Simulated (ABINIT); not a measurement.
A run of ABINIT 10.8.3 (patched build) is set up as follows.

The input run.abi:

```
# Pseudopotentials
pp_dirpath "./"
pseudos "La.GGA_PBE-JTH.xml, Te.GGA_PBE-JTH.xml"

# Structure
structure "poscar:POSCAR"
natom 2

# Plane-wave basis
ecut 20.0
pawecutdg 40.0

# k points
kptopt 1
ngkpt 7 7 7
nshiftk 1
shiftk 0.0 0.0 0.0

# Exchange and correlation
ixc 11

# Bands and occupations
nband 16
occopt 3
tsmear 0.05 eV

# SCF cycle
nstep 100
tolvrs 1.0e-9

# Output
iomode 3
prtwf 0
prteig 0
prtebands 0
enunit 2
prtden 1
prtvha 1
prtvclmb 1
prtpot 1
```

POSCAR

```
LaTe
1.0
    3.9360920000      0.0000000000      0.0000000000
    0.0000000000      3.9360920000      0.0000000000
    0.0000000000      0.0000000000      3.9360920000
La Te
1 1
Direct
    0.0000000000      0.0000000000      0.0000000000  La
    0.5000000000      0.5000000000      0.5000000000  Te
```

Potentials or basis: JTH PAW PBE v2.0.

Command:

```console
$ abinit run.abi > log 2>&1
```

Question: Predict the pressure.

Answer: 0.4 GPa.

Question: Estimate the band gap on the k mesh.

Answer: None (metal or under the smearing width).

Spin-orbit coupling is left out, which matters for the levels of La, Te.

Cost: the PBE single point behind this (2 atoms in its input) took 17 s (wall time) on one thread of Arm Neoverse V1. The host was shared with other jobs.
